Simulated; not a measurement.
## CaSiO₃ — core-level photoemission

Cell: a computed structure from the Materials Project (it need not be an observed phase), taken as it stands; a hole's nearest image is 6.7 Å away.

Space group P-1 (No. 2); a = 6.7405, b = 6.7860, c = 9.4121 Å, α = 69.27°, β = 83.66°, γ = 75.81°.

```
site  Wyckoff  site symmetry       x       y       z
 Ca1       2i              1  0.9222  0.5840  0.6629
 Ca3       2i              1  0.5885  0.2383  0.6508
 Ca5       2i              1  0.7635  0.7431  0.0004
 Si7       2i              1  0.0386  0.0240  0.7004
 Si9       2i              1  0.2700  0.7721  0.9840
Si11       2i              1  0.3871  0.6651  0.7055
 O13       2i              1  0.2379  0.9055  0.6139
 O15       2i              1  0.9530  0.2732  0.5983
 O17       2i              1  0.8559  0.8926  0.7373
 O19       2i              1  0.1342  0.0043  0.8635
 O21       2i              1  0.6121  0.1594  0.9073
 O23       2i              1  0.8711  0.4017  0.9388
 O25       2i              1  0.7360  0.5259  0.2577
 O27       2i              1  0.4187  0.3778  0.4062
 O29       2i              1  0.5498  0.3099  0.1362
```

One atom of each set is listed.

Method: Kohn–Sham DFT, PBE, plane waves and PAW, scalar-relativistic, 420 eV cutoff, Γ-centred 3×3×2 k-points, fixed occupations.

Each value is a total-energy difference between the cell with one core hole and the ground state (ΔSCF), the electron removed. The valence electrons get no spin in the cell with the hole, so they can't polarise against the unpaired core electron; that puts absolute values high, by some tenths of an eV and in some cases by about 1 eV. These are bare differences without image correction or alignment, so only shifts between sites of one element carry meaning.

(1) How far do the Ca 2p, Si 2p lines of the distinct sites lie apart?

Shifts between sites are good to a few tenths of an eV; absolute PBE values can be off by an eV or more. Multiplets, satellites and widths aren't calculated.

## Answers

(1) 

| line | atom | first shell | shift from the lowest of its kind (eV) |
| --- | --- | --- | --- |
| Ca 2p | 1 | 6 O at 2.35–2.48 Å | 0.00 |
| Ca 2p | 3 | 6 O at 2.30–2.63 Å; also 1 O at 3.01 Å | 0.61 |
| Ca 2p | 5 | 8 O at 2.36–2.75 Å | 0.27 |
| Si 2p | 7 | 4 O at 1.62–1.68 Å | 0.11 |
| Si 2p | 9 | 4 O at 1.61–1.70 Å | 0.00 |
| Si 2p | 11 | 4 O at 1.62–1.68 Å | 0.10 |

Run time: the run behind this (30 atoms in its input) took 9.3 min of wall time on one thread of Arm Neoverse V2. The command was `dft run input.yaml --threads 1 --pin off --max-ram 3072MiB --backend cpu --events-out ev --progress --plain --runs-dir out`. The host was shared, and the program was a development build.
